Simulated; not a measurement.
All numbers below come from an electronic-structure code, DFT PBE, scalar-relativistic, plane waves, PAW. Cutoff 420 eV, Γ-centred meshes of about 0.25 Å⁻¹ or finer for metals and 0.3 Å⁻¹ for insulators (2π included), Gaussian smearing. No spin polarisation. Cell and atoms relax within the symmetry of the start, first on a coarse mesh.

One candidate of a structure search for Al₂Pt was built on the sites of a database cell of CrSi2 (I4/mmm), with a guessed size:

```xyz
3
Lattice="-1.5889 1.5889 3.8842 1.5889 -1.5889 3.8842 1.5889 1.5889 -3.8842" Properties=species:S:1:pos:R:3 pbc="T T T"
Al    0.0000    0.0000    5.1474
Al    0.0000    0.0000    2.6209
Pt    0.0000    0.0000    0.0000
```

Question: What does it relax into?

Answer: It goes from I4/mmm at 13.1 Å³/atom to I4/mmm at 15.3 Å³/atom. Conventional cell: a = 3.413 Å, c = 7.903 Å. Around Al lie 1 Al at 2.57 Å, 5 Pt at 2.67–2.73 Å and 4 Al at 2.78 Å; Pt has 10 Al at 2.67–2.73 Å and 4 Pt at 3.41 Å.

```cif
data_structure
_symmetry_space_group_name_H-M 'P 1'
_symmetry_Int_Tables_number 1
_cell_length_a 4.6303
_cell_length_b 4.6303
_cell_length_c 4.6303
_cell_angle_alpha 136.744
_cell_angle_beta 136.744
_cell_angle_gamma 62.833
_cell_volume 46.04
loop_
_atom_site_label
_atom_site_type_symbol
_atom_site_fract_x
_atom_site_fract_y
_atom_site_fract_z
_atom_site_occupancy
Al1 Al 0.66237 0.66237 0.00000 1
Al2 Al 0.33763 0.33763 0.00000 1
Pt1 Pt 0.00000 0.00000 0.00000 1
```

Question: How far does this end lie above the lowest Al₂Pt cell of the search, and what is that cell?

Answer: It lies 172 meV/atom above the lowest cell, into which a cell as deposited in COD also relaxes. That cell is of the fluorite type. Space group Fm-3m (No. 225), cubic, a = 5.946 Å. Al has 4 Pt at 2.57 Å and 6 Al at 2.97 Å; Pt has 8 Al at 2.57 Å. Counting all near atoms (those within 1.25 times the shortest distance at each site; a plus sign parts nearer from farther groups), the guess's end has Al 10, Pt 10 and the lowest cell has Al 4+6, Pt 8. The lowest cell has 17.5 Å³/atom and no gap on its mesh; the guess's end has none either.

Spin–orbit coupling, which can matter for Pt, is left out. The guess's end is held by its symmetry and can be a saddle point. Forms with larger cells weren't tried and may lie lower. Some candidate types were left out of the draw beforehand, so a known form may be missing.

Cost: 5 of the runs behind this (PBE cell relaxation; inputs of 3 atoms) took 3.3 to 15 s of wall time each (median 3.5 s), on one thread of AMD EPYC 9R45 (Zen 5). Launch command: `dft run input.yaml --threads 1 --pin off --max-ram 2560MiB --backend cpu --events-out ev --progress --plain --runs-dir out`. The hosts were shared, and the program was a development build.
